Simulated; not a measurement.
A plane-wave DFT run (scalar-relativistic PAW potentials unless the input names others): input and command.

```yaml
crystal:
  lattice:
    - [2.72333036, 0.0, 0.0]
    - [0.0, 2.79280308, 0.0]
    - [0.0, 0.0, 2.79280308]
  atoms:
    - { symbol: Ba, position: [0.5, 0.5, 0.5] }
    - { symbol: Ti, position: [0.0, 0.0, 0.0] }
    - { symbol: O, position: [0.5, 0.0, 0.0] }
    - { symbol: O, position: [0.0, 0.5, 0.0] }
    - { symbol: O, position: [0.0, 0.0, 0.5] }
basis:
  ecutwfc: 420
kpoints:
  mp_grid: { grid: [8, 8, 8] }
hamiltonian:
  xc: pbesol
scf:
  occupations: { method: gaussian, width: 0.02 }
  max_iter: 75
output:
  forces: true
  eigenvalues: true
  stress: true
relax:
  adjacent_minimum: "off"
  f_tol: 0.008
  max_steps: 40
  cell: { stress_tol: 0.015, fix: [a, angles] }
```

```bash
dft run input.yaml --threads 1 --pin off --max-ram 2560MiB --backend cpu --events-out ev --progress --plain --runs-dir out
```

Abridged log:
```
Basis set: ecut = 420 eV, 421 PW (Γ), exchange–correlation on 40×40×40 points (8 copies of the dense FFT grid, shifted against one another)
Bands: 25, of which v1, the nominal top of the filled ones, is band 20 counted from 1 (19 counted from 0)
Symmetry: 16 space group operations
k-points: 75 of 512
SCF iter   1: F=—  HF=-9966.948427 eV  |F-HF|=—  |Δ(HF+E_count)|=         —  Δρ=8.17e-1  dr2=1.36e2  ethr=1.77e-3  ⟨swp⟩=12.7  Hψ=13935  notcnv=0
SCF iter   2: F=—  HF=-9943.867481 eV  |F-HF|=—  |Δ(HF+E_count)|=    2.31e1  Δρ=4.04e-1  dr2=3.54e1  ethr=1.77e-3  ⟨swp⟩=4.9  Hψ=6418  notcnv=0  defer=70
SCF iter   3: F=—  HF=-9934.345145 eV  |F-HF|=—  |Δ(HF+E_count)|=    9.52e0  Δρ=8.89e-2  dr2=1.34e0  ethr=1.77e-3  ⟨swp⟩=5.8  Hψ=6278  notcnv=0  defer=67
SCF iter   4: F=—  HF=-9934.053511 eV  |F-HF|=—  |Δ(HF+E_count)|=   2.92e-1  Δρ=1.91e-2  dr2=4.94e-2  ethr=1.77e-3  ⟨swp⟩=4.1  Hψ=4204  notcnv=0  defer=74
SCF iter   5: F=—  HF=-9934.053806 eV  |F-HF|=—  |Δ(HF+E_count)|=   2.95e-4  Δρ=4.15e-3  dr2=1.23e-3  ethr=1.24e-4  ⟨swp⟩=4.3  Hψ=4235  notcnv=0  defer=73
SCF iter   6: F=—  HF=-9934.055290 eV  |F-HF|=—  |Δ(HF+E_count)|=   1.48e-3  Δρ=1.95e-3  dr2=5.71e-4  ethr=3.07e-6  ⟨swp⟩=3.1  Hψ=4082  notcnv=0  defer=70
SCF iter   7: F=—  HF=-9934.055135 eV  |F-HF|=—  |Δ(HF+E_count)|=   1.55e-4  Δρ=3.75e-4  dr2=1.94e-5  ethr=1.43e-6  ⟨swp⟩=2.4  Hψ=3170  notcnv=0  defer=70
SCF iter   8: F=—  HF=-9934.054670 eV  |F-HF|=—  |Δ(HF+E_count)|=   4.66e-4  Δρ=7.04e-5  dr2=7.09e-7  ethr=4.86e-8  ⟨swp⟩=2.6  Hψ=3528  notcnv=0  defer=70
   ...
SCF iter   1: F=—  HF=-10009.652619 eV  |F-HF|=—  |Δ(HF+E_count)|=         —  Δρ=1.16e-5  dr2=3.91e-8  ethr=1.64e-7  ⟨swp⟩=3.4  Hψ=15375  notcnv=0
SCF iter   2: F=—  HF=-10009.652285 eV  |F-HF|=—  |Δ(HF+E_count)|=   3.34e-4  Δρ=6.48e-6  dr2=1.22e-8  ethr=9.77e-11  ⟨swp⟩=3.3  Hψ=4771  notcnv=0
SCF iter   3: F=—  HF=-10009.652285 eV  |F-HF|=—  |Δ(HF+E_count)|=  9.75e-10  Δρ=3.84e-6  dr2=4.18e-9  ethr=3.05e-11  ⟨swp⟩=1.1  Hψ=1881  notcnv=0
SCF iter   4: F=—  HF=-10009.652285 eV  |F-HF|=—  |Δ(HF+E_count)|=  1.82e-11  Δρ=1.63e-6  dr2=8.12e-10  ethr=1.05e-11  ⟨swp⟩=1.6  Hψ=2346  notcnv=0
SCF iter   5: F=—  HF=-10009.652285 eV  |F-HF|=—  |Δ(HF+E_count)|=  5.64e-11  Δρ=8.30e-7  dr2=2.36e-10  ethr=2.03e-12  ⟨swp⟩=1.2  Hψ=1894  notcnv=0
SCF iter   6: F=—  HF=-10009.652285 eV  |F-HF|=—  |Δ(HF+E_count)|=  1.82e-12  Δρ=5.97e-7  dr2=1.16e-10  ethr=1.00e-12  ⟨swp⟩=1.1  Hψ=1882  notcnv=0
SCF iter   7: F=—  HF=-10009.652285 eV  |F-HF|=—  |Δ(HF+E_count)|=  3.64e-12  Δρ=2.01e-7  dr2=1.23e-11  ethr=1.00e-12  ⟨swp⟩=1.0  Hψ=1875  notcnv=0
SCF iter   8: F=-10009.652285 eV  HF=-10009.652285 eV  |F-HF|=3.64e-12  |Δ(HF+E_count)|=  7.28e-12  Δρ=1.55e-8  dr2=9.05e-14  ethr=1.00e-12  ⟨swp⟩=6.0  Hψ=8592  notcnv=0
SCF 24 converged in 8 iterations: F = -10009.652285 eV  dr2 = 9.05e-14
SCF converged after 8 iterations
Free energy (F): -10009.652285 eV
Harris-Foulkes:  -10009.652285 eV  (|F-HF|=3.64e-12)
Internal energy: -10009.651874 eV  (E = F + TS)
E sigma→0 (E₀):  -10009.652079 eV
Entropy (-TS):   -0.000411 eV (-0.082 meV/atom)
Fermi energy:    15.552246 eV
--- Forces (eV/Å), atoms counted from 1 ---
  atom   1  Ba     0.00000000     0.00000000     0.00000000
  atom   2  Ti     0.00000000     0.00000000     0.00000000
  atom   3  O      0.00000000     0.00000000     0.00000000
  atom   4  O      0.00000000     0.00000000     0.00000000
  atom   5  O      0.00000000     0.00000000     0.00000000
--- Stress (GPa, compression-positive) ---
      375.474981       0.000000       0.000000
        0.000000       0.004330       0.000000
        0.000000       0.000000       0.004330
  P = ⅓ Tr σ = 125.1612 GPa (1251.612 kbar)
--- Relaxed structure (20 steps of the walk, 20 accepted, 4 SCFs on fresh bases) ---
  F+E_penalty+E_count = -10009.65228499 eV   max|allowed force component| = 8.835e-30 eV/Å   (the final SCF, on the basis selected at the relaxed cell)
  cell:  # Å, volume = 52.7848 Å³
    - [2.72333036, -7.19097704e-113, 0.0]
    - [-7.37442035e-113, 4.40254988, -3.48081329e-113]
    - [0.0, -3.48081329e-113, 4.40254988]
  atoms:
    - { symbol: Ba, position: [0.5, 0.49999999, 0.49999999] }
    - { symbol: Ti, position: [0.0, 0.0, 0.0] }
    - { symbol: O, position: [0.5, 0.0, 0.0] }
    - { symbol: O, position: [0.0, 0.49999999, 0.0] }
    - { symbol: O, position: [0.0, 0.0, 0.49999999] }
```

The run was meant for a cell not far from equilibrium. What should be changed?

The fault is a lattice far too small (lattice vectors times 0.700). Setting it back cures it. The run converged all the same, with an energy at zero smearing 3.6 eV/atom above the reference's, a relaxed volume of 10.56 Å³/atom, pressure 125.16 GPa, largest force 0.000 eV/Å, no gap on the mesh, so convergence alone doesn't show that an input is right. A reference run of the cell with lattice vectors 3.8905 0.0000 0.0000; 0.0000 3.9897 0.0000; 0.0000 0.0000 3.9897 Å and the atoms in their places converged, and the end of its own relaxation has a relaxed volume of 12.39 Å³/atom, pressure 1.92 GPa, largest force 0.000 eV/Å, gap on the mesh 1.78 eV (its cell was held, or driven to that pressure on purpose).

The run took 2.3 min on 1 thread of Arm Neoverse V1, with other jobs on the host, peak memory 0.39 GiB.